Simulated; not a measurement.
**Computed properties of Rb**

```
CELL_PARAMETERS angstrom
-2.95451 2.95451 2.73085
2.95451 -2.95451 2.73085
2.95451 2.95451 -2.73085
ATOMIC_POSITIONS crystal
Rb 0.00000 0.00000 0.00000
```

Conventional cell: a = 5.909 Å, b = 5.909 Å, c = 5.462 Å, α = 90.00°, β = 90.00°, γ = 90.00°.

Structure from Materials Project entry mp-639755 (possibly hypothetical), not relaxed further.

Method: DFT, r2SCAN, all-electron LAPW, scalar-relativistic.

Numerical set-up: a Γ-centred 10×10×10 k mesh, Fermi–Dirac smearing of 0.08 eV, basis error target 0.5 meV/atom, no spin polarisation.

| Item | Value |
| --- | --- |
| Band gap | none: with an odd electron count and no spin polarisation the bands can't all be full, a metal in this set-up (spin order or a larger cell could open a gap) |
| Stress xx, yy, zz (compression positive) | -0.02, -0.02, 0.03 GPa |
| Density of states at the Fermi level (0.2 eV bin) | 0.87 states/eV per cell |
| Volume per atom | 95.35 Å³ |
| Pressure at this cell | -0.01 GPa |

The run behind this took 9.8 s (wall time) on one thread of Intel Xeon Platinum 8259CL (Skylake/Cascade Lake), with a peak memory of 0.33 GiB. The host was shared, and the program was a development build.
